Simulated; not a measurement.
# SrGaGeH: optics and band edges

What do the bands imply for light and for carriers? Levels are solved on a fine mesh after the ground state. Runs: reference run (LAPW); unstrained (LAPW); under -2 GPa (LAPW); under 2 GPa (LAPW); under 4 GPa (LAPW); under 7 GPa (LAPW); under 10 GPa (LAPW); under 15 GPa (LAPW). Companion runs by PAW are cited.

Computed with an electronic-structure code (DFT PBEsol, all-electron LAPW, scalar-relativistic unless said, unless a step's input says otherwise).

**1. Starting point**

The structure is trigonal, space group P3m1 (No. 156). The conventional cell has a = 4.198 Å, b = 4.198 Å, c = 4.864 Å, α = 90.00°, β = 90.00°, γ = 120.00°. Sr (site symmetry 3m) has 3 H at 2.46 Å in its first shell of neighbours. Ga (site symmetry 3m) is surrounded by 1 H at 1.75 Å. Ge (site symmetry 3m) is surrounded by 3 Ga at 2.49 Å. Around H (site symmetry 3m) lie 1 Ga at 1.75 Å and 3 Sr at 2.46 Å.

Structure file:

```xyz
4
Lattice="4.1985 0.0000 0.0000 -2.0992 3.6360 0.0000 0.0000 0.0000 4.8637" Properties=species:S:1:pos:R:3 pbc="T T T"
Sr    0.0000    2.4240   -0.0154
Ga    0.0000    0.0000    2.6947
Ge    2.0992    1.2120    2.1144
H     0.0000    0.0000    4.4406
```

Cartesian axes are those of the input's lattice vectors. The structure goes back to a database entry.

**2. Reference run, fine mesh, LAPW**

input.yaml

```yaml
crystal:
  lattice:
    - [4.19847112769, 0.0, 0.0]
    - [-2.09923556384, 3.63598265363, 0.0]
    - [0.0, 0.0, 4.86374021524]
  atoms:
    - { symbol: Sr, position: [0.333333333333, 0.666666666667, -0.003157329062] }
    - { symbol: Ga, position: [0.0, 0.0, 0.55403710532] }
    - { symbol: Ge, position: [0.666666666667, 0.333333333333, 0.434728339201] }
    - { symbol: H, position: [0.0, 0.0, 0.912991884541] }
kpoints:
  mp_grid: { grid: [10, 10, 8] }
scf:
  occupations: { method: fixed }
hamiltonian:
  xc: pbesol
  pseudopotentials: { kind: all_electron, lapw: { basis_error: 0.001 } }
output:
  forces: true
  stress: true
  eigenvalues: true
  eigenstates:
    nscf_kmesh: { grid: [10, 10, 10] }
    de_dk: true
    e_range: [-9, 10.39616161558]
checkpoint:
  write: ck
  write_wavefunctions: false
```

Run with:

```bash
dft run input.yaml --threads 1 --pin off --max-ram 3072MiB --backend cpu --events-out ev --progress --plain --runs-dir out
```

The log of the run, cut to the lines that bear on the results:

```text
[...]
Pseudopotentials: kind: all_electron
Pseudopotential: Sr, LAPW, valence charge 28, lapw/all_electron/scalar/gaussian/Sr, Koelling and Harmon's equation, gaussian nucleus
Pseudopotential: Ga, LAPW, valence charge 21, lapw/all_electron/scalar/gaussian/Ga, Koelling and Harmon's equation, gaussian nucleus
Pseudopotential: Ge, LAPW, valence charge 22, lapw/all_electron/scalar/gaussian/Ge, Koelling and Harmon's equation, gaussian nucleus
Pseudopotential: H, LAPW, valence charge 1, lapw/all_electron/scalar/gaussian/H, Koelling and Harmon's equation, gaussian nucleus
Functional definition: PBEsol
[...]
davidson cushion auto → on  (no smearing: the cushion is to keep the highest requested band from converging to the state above it; pin scf.eigensolver.cushion to override)
Crystal: 4 atoms, lattice volume = 74.248 Å³
Basis set: ecut = 359.3421772981002 eV, 1167 PW (Γ), exchange–correlation at level 2
Bands: 44, of which v1, the nominal top of the filled ones, is band 36 counted from 1 (35 counted from 0)
Symmetry: 6 space group operations
Space group: P3m1 (ITA 156), of the structure as read, at distance tolerance 4.2e-5 Å
k-points: 94 of 800 (time reversal used)
[...]
SCF iter   1: F=—  HF=-196420.224353 eV  |F-HF|=—  |Δ(HF+E_count)|=         —  Δρ=3.51e-2  dr2=1.07e0  ethr=1.48e-3  ⟨swp⟩=2.0  Hψ=25649  notcnv=0
[...]
the basis was enlarged: its passes take 165.8 KiB over the memory plan, 1 of 1 planned eigensolver slots
[...]
SCF iter  14: F=-196419.757824 eV  HF=-196419.757824 eV  |F-HF|=2.33e-10  |Δ(HF+E_count)|=  2.33e-10  Δρ=5.51e-8  dr2=2.71e-12  ethr=9.07e-12 (applied; sched 1.00e-12)  ⟨swp⟩=2.0  Hψ=12122  notcnv=0
[...]
NSCF: frozen V_eff on 116 k-points
SCF converged after 14 iterations
Free energy (F): -196419.757824 eV
[...]
E sigma→0 (E₀):  -196419.757824 eV
Fermi energy:    10.652493 eV
[...]
--- Forces (eV/Å), atoms counted from 1 ---
  atom   1  Sr     0.00000000     0.00000000    -0.00150014
  atom   2  Ga     0.00000000     0.00000000     0.00564078
  atom   3  Ge    -0.00000000    -0.00000000    -0.00100591
  atom   4  H     -0.00000000     0.00000000    -0.00313498
[...]
--- Stress (GPa, compression-positive) ---
       -0.009189       0.000000       0.000000
        0.000000      -0.009189      -0.000000
        0.000000      -0.000000      -0.001442
  P = ⅓ Tr σ = -0.0066 GPa (-0.066 kbar)
--- Band table (eV; the first three rows and the last of 94) ---
[...]
--- Fermi surface from the table of eigenstates not read: on its mesh, or on one of the eight of every second point, the electrons fill whole bands (an insulator's do; a metal wants a denser output.eigenstates.nscf_kmesh) ---
```

Run time: 5.8 min. Hardware: 1 thread of Arm Neoverse V1, shared host; peak memory 0.83 GiB.

On the fine mesh the gap is 0.396 eV and the least direct gap 0.438 eV.

**3. Reference run, band extrema, LAPW**

input.yaml

```yaml
crystal:
  lattice:
    - [4.19847112769, 0.0, 0.0]
    - [-2.09923556384, 3.63598265363, 0.0]
    - [0.0, 0.0, 4.86374021524]
  atoms:
    - { symbol: Sr, position: [0.333333333333, 0.666666666667, -0.003157329062] }
    - { symbol: Ga, position: [0.0, 0.0, 0.55403710532] }
    - { symbol: Ge, position: [0.666666666667, 0.333333333333, 0.434728339201] }
    - { symbol: H, position: [0.0, 0.0, 0.912991884541] }
kpoints:
  mp_grid: { grid: [10, 10, 8] }
scf:
  occupations: { method: fixed }
hamiltonian:
  xc: pbesol
  pseudopotentials: { kind: all_electron, lapw: { basis_error: 0.001 } }
output:
  eigenstates:
    kpoints:
      - [0.0, -0.5, 0.0]
      - [0.003341037, -0.501670519, 0.0]
      - [0.006682074, -0.503341037, 0.0]
      - [0.013364149, -0.506682074, 0.0]
      - [0.0, -0.497106577, 0.0]
      - [0.0, -0.494213154, 0.0]
      - [0.0, -0.488426308, 0.0]
      - [0.0, -0.5, 0.003870441]
      - [0.0, -0.5, 0.007740883]
      - [0.0, -0.5, 0.015481766]
      - [0.00236247, -0.499135276, 0.0]
      - [0.00472494, -0.498270552, 0.0]
      - [0.00944988, -0.496541104, 0.0]
      - [0.00236247, -0.501181235, 0.002736815]
      - [0.00472494, -0.50236247, 0.005473631]
      - [0.00944988, -0.50472494, 0.010947262]
      - [0.0, -0.497954041, 0.002736815]
      - [0.0, -0.495908082, 0.005473631]
      - [0.0, -0.491816164, 0.010947262]
      - [0.001928949, -0.499293956, 0.0022346]
      - [0.003857897, -0.498587912, 0.004469201]
      - [0.007715795, -0.497175823, 0.008938402]
      - [0.0, 0.0, -0.5]
      - [0.003341037, -0.001670519, -0.5]
      - [0.006682074, -0.003341037, -0.5]
      - [0.013364149, -0.006682074, -0.5]
      - [0.0, 0.002893423, -0.5]
      - [0.0, 0.005786846, -0.5]
      - [0.0, 0.011573692, -0.5]
      - [0.0, 0.0, -0.496129559]
      - [0.0, 0.0, -0.492259117]
      - [0.0, 0.0, -0.484518234]
      - [0.00236247, 0.000864724, -0.5]
      - [0.00472494, 0.001729448, -0.5]
      - [0.00944988, 0.003458896, -0.5]
      - [0.00236247, -0.001181235, -0.497263185]
      - [0.00472494, -0.00236247, -0.494526369]
      - [0.00944988, -0.00472494, -0.489052738]
      - [0.0, 0.002045959, -0.497263185]
      - [0.0, 0.004091918, -0.494526369]
      - [0.0, 0.008183836, -0.489052738]
      - [0.001928949, 0.000706044, -0.4977654]
      - [0.003857897, 0.001412088, -0.495530799]
      - [0.007715795, 0.002824177, -0.491061598]
      - [0.0, 0.0, 0.0]
      - [0.003341037, -0.001670519, 0.0]
      - [0.006682074, -0.003341037, 0.0]
      - [0.013364149, -0.006682074, 0.0]
      - [0.0, 0.002893423, 0.0]
      - [0.0, 0.005786846, 0.0]
      - [0.0, 0.011573692, 0.0]
      - [0.0, 0.0, 0.003870441]
      - [0.0, 0.0, 0.007740883]
      - [0.0, 0.0, 0.015481766]
      - [0.00236247, 0.000864724, 0.0]
      - [0.00472494, 0.001729448, 0.0]
      - [0.00944988, 0.003458896, 0.0]
      - [0.00236247, -0.001181235, 0.002736815]
      - [0.00472494, -0.00236247, 0.005473631]
      - [0.00944988, -0.00472494, 0.010947262]
      - [0.0, 0.002045959, 0.002736815]
      - [0.0, 0.004091918, 0.005473631]
      - [0.0, 0.008183836, 0.010947262]
      - [0.001928949, 0.000706044, 0.0022346]
      - [0.003857897, 0.001412088, 0.004469201]
      - [0.007715795, 0.002824177, 0.008938402]
      - [0.0, 0.0, -0.5]
      - [0.003341037, -0.001670519, -0.5]
      - [0.006682074, -0.003341037, -0.5]
      - [0.013364149, -0.006682074, -0.5]
      - [0.0, 0.002893423, -0.5]
      - [0.0, 0.005786846, -0.5]
      - [0.0, 0.011573692, -0.5]
      - [0.0, 0.0, -0.496129559]
      - [0.0, 0.0, -0.492259117]
      - [0.0, 0.0, -0.484518234]
      - [0.00236247, 0.000864724, -0.5]
      - [0.00472494, 0.001729448, -0.5]
      - [0.00944988, 0.003458896, -0.5]
      - [0.00236247, -0.001181235, -0.497263185]
      - [0.00472494, -0.00236247, -0.494526369]
      - [0.00944988, -0.00472494, -0.489052738]
      - [0.0, 0.002045959, -0.497263185]
      - [0.0, 0.004091918, -0.494526369]
      - [0.0, 0.008183836, -0.489052738]
      - [0.001928949, 0.000706044, -0.4977654]
      - [0.003857897, 0.001412088, -0.495530799]
      - [0.007715795, 0.002824177, -0.491061598]
    de_dk: true
    e_range: [-3, 3.39638253054]
checkpoint:
  read: ck
  post_process_only: true
```

Run with:

```bash
dft run input.yaml --threads 1 --pin off --max-ram 3072MiB --backend cpu --events-out ev --progress --plain --runs-dir out
```

The log of the run, cut to the lines that bear on the results:

```text
[...]
[... 6 set-up lines as earlier in the session ...]
[...]
Crystal: 4 atoms, lattice volume = 74.248 Å³
Basis set: ecut = 359.3421772981002 eV, 1167 PW (Γ), exchange–correlation at level 2
Bands: 44, of which v1, the nominal top of the filled ones, is band 36 counted from 1 (35 counted from 0)
[... 2 set-up lines as earlier in the session ...]
k-points: 94 of 800 (time reversal used)
[...]
Stability of the state it starts from, as read at its close in the unpolarized treatment: not read negative (Ritz values of 1 − χ₀K, real part plus size of imaginary part, from 0.97 to 0.97, by its mixing steps under the symmetry group of the SCF that read it)
[...]
NSCF: frozen V_eff on 94 k-points
the basis was enlarged: its passes take 165.8 KiB over the memory plan, 1 of 1 planned eigensolver slots
SCF 1: post-processed at a frozen density
NSCF: frozen V_eff on 88 k-points
post-processed at a frozen density (a non-self-consistent diagonalisation pass)
Frozen density: held to its close (this run's Kohn–Sham map moves it by 0.972 times the closing residual that it is held to, a close tighter than 2.5e-8 e/Å³ being held as that figure; up to 4 times is held)
Free energy (F): -196419.757824 eV
[...]
E sigma→0 (E₀):  -196419.757824 eV
Fermi energy:    10.652493 eV
[...]
--- Band table (eV; the first three rows and the last of 94) ---
[...]
```

Wall time 2.3 min (1 thread of Arm Neoverse V1, shared host); peak memory 0.82 GiB.

Band extrema and masses (electron masses, negative for holes; branches count from the edge; one valley's masses where the edge lies off the axes):

```tsv
side	k	valleys	level (eV)	direction	branch	mass
conduction	M	3	0.396	100	1	0.116
conduction	M	3	0.396	010	1	0.584
conduction	M	3	0.396	001	1	0.719
conduction	M	3	0.396	110	1	0.193
conduction	M	3	0.396	111	1	0.337
conduction	A	1	0.438	100	1	0.031
conduction	A	1	0.438	010	1	0.031
conduction	A	1	0.438	001	1	0.134
conduction	A	1	0.438	110	1	0.031
conduction	A	1	0.438	111	1	0.042
conduction	Γ	1	0.627	100	1	0.088
conduction	Γ	1	0.627	010	1	0.088
conduction	Γ	1	0.627	001	1	1.046
conduction	Γ	1	0.627	110	1	0.088
conduction	Γ	1	0.627	111	1	0.127
valence	A	1	0.000	100	1	-0.283
valence	A	1	-0.201	100	2	-0.232
valence	A	1	-0.201	100	3	-0.028
valence	A	1	0.000	010	1	-0.283
valence	A	1	-0.201	010	2	-0.232
valence	A	1	-0.201	010	3	-0.028
valence	A	1	0.000	001	1	-0.117
valence	A	1	-0.201	001	2	-0.779
valence	A	1	-0.201	001	3	-0.779
valence	A	1	0.000	110	1	-0.283
valence	A	1	-0.201	110	2	-0.232
valence	A	1	-0.201	110	3	-0.028
valence	A	1	0.000	111	1	-0.195
valence	A	1	-0.201	111	2	-0.269
valence	A	1	-0.201	111	3	-0.041
```

**4. Unstrained, LAPW**

input.yaml

```yaml
crystal:
  lattice:
    - [4.19847112769, 0.0, 0.0]
    - [-2.09923556384, 3.63598265363, 0.0]
    - [0.0, 0.0, 4.86374021524]
  atoms:
    - { symbol: Sr, position: [0.333333333333, 0.666666666667, -0.003157329062] }
    - { symbol: Ga, position: [0.0, 0.0, 0.55403710532] }
    - { symbol: Ge, position: [0.666666666667, 0.333333333333, 0.434728339201] }
    - { symbol: H, position: [0.0, 0.0, 0.912991884541] }
kpoints:
  mp_grid: { grid: [10, 10, 8] }
scf:
  occupations: { method: fixed }
  convergence: { dr2_threshold: 1.0e-10 }
hamiltonian:
  xc: pbesol
  pseudopotentials: { kind: all_electron, lapw: { basis_error: 0.0005 } }
output:
  forces: true
  stress: true
  eigenstates:
    kpoints:
      - [0.0, 0.0, 0.0]
      - [0.5, -0.5, 0.0]
      - [0.0, 0.5, 0.0]
      - [0.5, 0.0, 0.0]
      - [0.0, 0.0, 0.5]
      - [-0.5, 0.0, -0.5]
      - [-0.5, 0.5, 0.5]
      - [0.0, -0.5, 0.5]
  eigenvalues: true
```

Run with:

```bash
dft run input.yaml --threads 1 --pin off --max-ram 3072MiB --backend cpu --events-out ev --progress --plain --runs-dir out
```

The log of the run, cut to the lines that bear on the results:

```text
[...]
[... 6 set-up lines as earlier in the session ...]
[...]
davidson cushion auto → on  (no smearing: the cushion is to keep the highest requested band from converging to the state above it; pin scf.eigensolver.cushion to override)
Crystal: 4 atoms, lattice volume = 74.248 Å³
[...]
the basis was enlarged: its passes take 210.9 KiB over the memory plan, 1 of 1 planned eigensolver slots
[...]
SCF iter  13: F=-196419.758454 eV  HF=-196419.758454 eV  |F-HF|=8.73e-11  |Δ(HF+E_count)|=  2.91e-10  Δρ=1.59e-7  dr2=2.19e-11  ethr=9.07e-12 (applied; sched 1.00e-12)  ⟨swp⟩=2.0  Hψ=12115  notcnv=0
[...]
NSCF: frozen V_eff on 8 k-points
SCF converged after 13 iterations
Free energy (F): -196419.758454 eV
[...]
E sigma→0 (E₀):  -196419.758454 eV
Fermi energy:    10.652444 eV
[...]
--- Forces (eV/Å), atoms counted from 1 ---
  atom   1  Sr     0.00000000     0.00000000    -0.00149961
  atom   2  Ga     0.00000000     0.00000000     0.00539903
  atom   3  Ge    -0.00000000    -0.00000000    -0.00100939
  atom   4  H     -0.00000000     0.00000000    -0.00289076
[...]
--- Stress (GPa, compression-positive) ---
       -0.010275       0.000000       0.000000
        0.000000      -0.010275      -0.000000
        0.000000      -0.000000      -0.001666
  P = ⅓ Tr σ = -0.0074 GPa (-0.074 kbar)
--- Band table (eV; the first three rows and the last of 94) ---
[...]
```

It took 5.1 min on 1 thread of Arm Neoverse V1, shared host; peak memory 0.93 GiB.

Gap on the 10×10×8 mesh: 0.3965 eV.

**5. Under -2 GPa, LAPW**

input.yaml

```yaml
crystal:
  lattice:
    - [4.23648593806, 0.0, 0.0]
    - [-2.11824296903, 3.66890444513, 0.0]
    - [0.0, 0.0, 4.9962741533]
  atoms:
    - { symbol: Sr, position: [0.333333333333, 0.666666666667, -0.001455740152] }
    - { symbol: Ga, position: [0.0, 0.0, 0.556027336394] }
    - { symbol: Ge, position: [0.666666666667, 0.333333333333, 0.436573120137] }
    - { symbol: H, position: [0.0, 0.0, 0.90745528362] }
kpoints:
  mp_grid: { grid: [10, 10, 8] }
scf:
  occupations: { method: fixed }
  convergence: { dr2_threshold: 1.0e-10 }
hamiltonian:
  xc: pbesol
  pseudopotentials: { kind: all_electron, lapw: { basis_error: 0.0005 } }
output:
  forces: true
  stress: true
  eigenstates:
    kpoints:
      - [0.0, 0.0, 0.0]
      - [0.5, -0.5, 0.0]
      - [0.0, 0.5, 0.0]
      - [0.5, 0.0, 0.0]
      - [0.0, 0.0, 0.5]
      - [-0.5, 0.0, -0.5]
      - [-0.5, 0.5, 0.5]
      - [0.0, -0.5, 0.5]
  eigenvalues: true
```

Run with:

```bash
dft run input.yaml --threads 1 --pin off --max-ram 3072MiB --backend cpu --events-out ev --progress --plain --runs-dir out
```

The log of the run, cut to the lines that bear on the results:

```text
[...]
[... 6 set-up lines as earlier in the session ...]
[...]
davidson cushion auto → on  (no smearing: the cushion is to keep the highest requested band from converging to the state above it; pin scf.eigensolver.cushion to override)
Crystal: 4 atoms, lattice volume = 77.658 Å³
[...]
the basis was enlarged: its passes take 209.9 KiB over the memory plan, 1 of 1 planned eigensolver slots
[...]
SCF iter  13: F=-196419.736503 eV  HF=-196419.736503 eV  |F-HF|=5.82e-11  |Δ(HF+E_count)|=  4.07e-10  Δρ=1.52e-7  dr2=2.32e-11  ethr=9.09e-12 (applied; sched 1.00e-12)  ⟨swp⟩=2.0  Hψ=12118  notcnv=0
[...]
NSCF: frozen V_eff on 8 k-points
SCF converged after 13 iterations
Free energy (F): -196419.736503 eV
[...]
E sigma→0 (E₀):  -196419.736503 eV
Fermi energy:    10.023950 eV
[...]
--- Forces (eV/Å), atoms counted from 1 ---
  atom   1  Sr     0.00000000     0.00000000     0.00072508
  atom   2  Ga    -0.00000000     0.00000000    -0.00006118
  atom   3  Ge     0.00000000     0.00000000    -0.00146888
  atom   4  H      0.00000000    -0.00000000     0.00080407
[...]
--- Stress (GPa, compression-positive) ---
       -1.982117       0.000000       0.000000
       -0.000000      -1.982117      -0.000000
        0.000000      -0.000000      -1.986818
  P = ⅓ Tr σ = -1.9837 GPa (-19.837 kbar)
--- Band table (eV; the first three rows and the last of 94) ---
[...]
```

It took 5.4 min on 1 thread of Arm Neoverse V1, shared host; peak memory 0.94 GiB.

Gap on the 10×10×8 mesh: 0.3507 eV.

**6. Under 2 GPa, LAPW**

input.yaml

```yaml
crystal:
  lattice:
    - [4.16661110328, 0.0, 0.0]
    - [-2.08330555164, 3.60839106313, 0.0]
    - [0.0, 0.0, 4.75175746077]
  atoms:
    - { symbol: Sr, position: [0.333333333333, 0.666666666667, -0.004995975654] }
    - { symbol: Ga, position: [0.0, 0.0, 0.552159202277] }
    - { symbol: Ge, position: [0.666666666667, 0.333333333333, 0.433435926816] }
    - { symbol: H, position: [0.0, 0.0, 0.91800084656] }
kpoints:
  mp_grid: { grid: [10, 10, 8] }
scf:
  occupations: { method: fixed }
  convergence: { dr2_threshold: 1.0e-10 }
hamiltonian:
  xc: pbesol
  pseudopotentials: { kind: all_electron, lapw: { basis_error: 0.0005 } }
output:
  forces: true
  stress: true
  eigenstates:
    kpoints:
      - [0.0, 0.0, 0.0]
      - [0.5, -0.5, 0.0]
      - [0.0, 0.5, 0.0]
      - [0.5, 0.0, 0.0]
      - [0.0, 0.0, 0.5]
      - [-0.5, 0.0, -0.5]
      - [-0.5, 0.5, 0.5]
      - [0.0, -0.5, 0.5]
  eigenvalues: true
```

Run with:

```bash
dft run input.yaml --threads 1 --pin off --max-ram 3072MiB --backend cpu --events-out ev --progress --plain --runs-dir out
```

The log of the run, cut to the lines that bear on the results:

```text
[...]
[... 6 set-up lines as earlier in the session ...]
[...]
davidson cushion auto → on  (no smearing: the cushion is to keep the highest requested band from converging to the state above it; pin scf.eigensolver.cushion to override)
Crystal: 4 atoms, lattice volume = 71.442 Å³
[...]
the basis was enlarged: its passes take 214.2 KiB over the memory plan, 1 of 1 planned eigensolver slots
[...]
SCF iter  13: F=-196419.741494 eV  HF=-196419.741494 eV  |F-HF|=8.73e-11  |Δ(HF+E_count)|=  2.33e-10  Δρ=1.55e-7  dr2=1.94e-11  ethr=9.05e-12 (applied; sched 1.00e-12)  ⟨swp⟩=2.0  Hψ=12112  notcnv=0
[...]
NSCF: frozen V_eff on 8 k-points
SCF converged after 13 iterations
Free energy (F): -196419.741494 eV
[...]
E sigma→0 (E₀):  -196419.741494 eV
Fermi energy:    11.212390 eV
[...]
--- Forces (eV/Å), atoms counted from 1 ---
  atom   1  Sr     0.00000000     0.00000000     0.00053882
  atom   2  Ga     0.00000000     0.00000000     0.00304178
  atom   3  Ge     0.00000000    -0.00000000    -0.00103743
  atom   4  H      0.00000000    -0.00000000    -0.00254209
[...]
--- Stress (GPa, compression-positive) ---
        2.003761       0.000000      -0.000000
        0.000000       2.003761       0.000000
       -0.000000       0.000000       1.989516
  P = ⅓ Tr σ = 1.9990 GPa (19.990 kbar)
--- Band table (eV; the first three rows and the last of 94) ---
[...]
```

Run time: 5.2 min. Hardware: 1 thread of Arm Neoverse V1, shared host; peak memory 0.91 GiB.

Gap on the 10×10×8 mesh: 0.3354 eV.

**7. Under 4 GPa, LAPW**

input.yaml

```yaml
crystal:
  lattice:
    - [4.14049021254, 0.0, 0.0]
    - [-2.07024510627, 3.58576970818, 0.0]
    - [0.0, 0.0, 4.65204612454]
  atoms:
    - { symbol: Sr, position: [0.333333333333, 0.666666666667, -0.00670134066] }
    - { symbol: Ga, position: [0.0, 0.0, 0.550126204757] }
    - { symbol: Ge, position: [0.666666666667, 0.333333333333, 0.432461405435] }
    - { symbol: H, position: [0.0, 0.0, 0.922713730468] }
kpoints:
  mp_grid: { grid: [10, 10, 8] }
scf:
  occupations: { method: fixed }
  convergence: { dr2_threshold: 1.0e-10 }
hamiltonian:
  xc: pbesol
  pseudopotentials: { kind: all_electron, lapw: { basis_error: 0.0005 } }
output:
  forces: true
  stress: true
  eigenstates:
    kpoints:
      - [0.0, 0.0, 0.0]
      - [0.5, -0.5, 0.0]
      - [0.0, 0.5, 0.0]
      - [0.5, 0.0, 0.0]
      - [0.0, 0.0, 0.5]
      - [-0.5, 0.0, -0.5]
      - [-0.5, 0.5, 0.5]
      - [0.0, -0.5, 0.5]
  eigenvalues: true
```

Run with:

```bash
dft run input.yaml --threads 1 --pin off --max-ram 3072MiB --backend cpu --events-out ev --progress --plain --runs-dir out
```

The log of the run, cut to the lines that bear on the results:

```text
[...]
[... 6 set-up lines as earlier in the session ...]
[...]
davidson cushion auto → on  (no smearing: the cushion is to keep the highest requested band from converging to the state above it; pin scf.eigensolver.cushion to override)
Crystal: 4 atoms, lattice volume = 69.068 Å³
[...]
the basis was enlarged: its passes take 214.2 KiB over the memory plan, 1 of 1 planned eigensolver slots
[...]
SCF iter  13: F=-196419.697465 eV  HF=-196419.697465 eV  |F-HF|=1.16e-10  |Δ(HF+E_count)|=  2.33e-10  Δρ=1.58e-7  dr2=1.83e-11  ethr=9.04e-12 (applied; sched 1.00e-12)  ⟨swp⟩=2.0  Hψ=12110  notcnv=0
[...]
NSCF: frozen V_eff on 8 k-points
SCF converged after 13 iterations
Free energy (F): -196419.697465 eV
[...]
E sigma→0 (E₀):  -196419.697465 eV
Fermi energy:    11.722279 eV
[...]
--- Forces (eV/Å), atoms counted from 1 ---
  atom   1  Sr     0.00000000    -0.00000000     0.00044878
  atom   2  Ga     0.00000000    -0.00000000     0.00128481
  atom   3  Ge    -0.00000000     0.00000000     0.00052826
  atom   4  H     -0.00000000     0.00000000    -0.00226096
[...]
--- Stress (GPa, compression-positive) ---
        4.002880      -0.000000       0.000000
        0.000000       4.002880      -0.000000
        0.000000      -0.000000       3.988079
  P = ⅓ Tr σ = 3.9979 GPa (39.979 kbar)
--- Band table (eV; the first three rows and the last of 94) ---
[...]
```

It took 5 min on 1 thread of Arm Neoverse V1, shared host; peak memory 0.9 GiB.

Gap on the 10×10×8 mesh: 0.2881 eV.

(Part 1 of 2 ends here.)
